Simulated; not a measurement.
Na3Bi:

```
Bi Na
1.0
     5.44800    0.00000    0.00000
    -2.72400    4.71811    0.00000
     0.00000    0.00000    9.65500
Bi Na
2 6
Cartesian
  2.7240 1.5727 7.2412
  0.0000 3.1454 2.4137
  2.7240 1.5727 4.0261
  0.0000 3.1454 8.8536
  2.7240 1.5727 0.8014
  0.0000 3.1454 5.6289
  0.0000 0.0000 7.2412
  0.0000 0.0000 2.4137
```

- Program: an electronic-structure code
- Task: relaxation of cell and atoms
- Functional: BLYP
- Potentials or basis: built-in PAW
- Cutoff: 420 eV (not typed: the program's choice for these potentials)
- k mesh: 5 × 5 × 3
- Occupations: fermi-dirac, width 0.05 eV
- Spin: no spin polarisation

At the start: volume 31.02 Å³/atom.

How do energy, volume and symmetry change on relaxing?

It ends after 4 steps and the volume is 32.48 Å³/atom (+4.7 %); space group P6_3/mmc (No. 194, to 0.05 Å).

Step by step:
```csv
step,energy change (eV),largest force (eV/Å),volume (Å³)
1,0.0000,0.0088,248.17
2,-0.0227,0.0215,254.32
3,-0.0296,0.0013,259.81
4,-0.0304,0.0013,259.81
```

Final structure:
```
Bi Na
1.0
     5.52387    0.00000    0.00000
    -2.76193    4.78381    0.00000
     0.00000    0.00000    9.83178
Bi Na
2 6
Direct
  0.66667 0.33333 0.75000
  0.33333 0.66667 0.25000
  0.66667 0.33333 0.41776
  0.33333 0.66667 0.91776
  0.66667 0.33333 0.08224
  0.33333 0.66667 0.58224
  0.00000 0.00000 0.75000
  0.00000 0.00000 0.25000
```

Caveat: the plane-wave basis is chosen anew once the cell has moved, so the energies of steps on either side of that aren't comparable; the PAW data sets come from PBE, with cores solved anew for the run's functional, which leaves a small shift of forces and pressure.

Timing: the BLYP cell relaxation behind this (8 atoms in its input) needed 8.9 s (wall time) on 4 threads of Arm Neoverse V1, with a peak memory of 0.66 GiB. Command: `dft run input.yaml --threads 4 --pin off --max-ram 11264MiB --backend cpu --events-out ev --progress --plain --runs-dir out`. The host was shared, so the time is rough. The program was a development build.
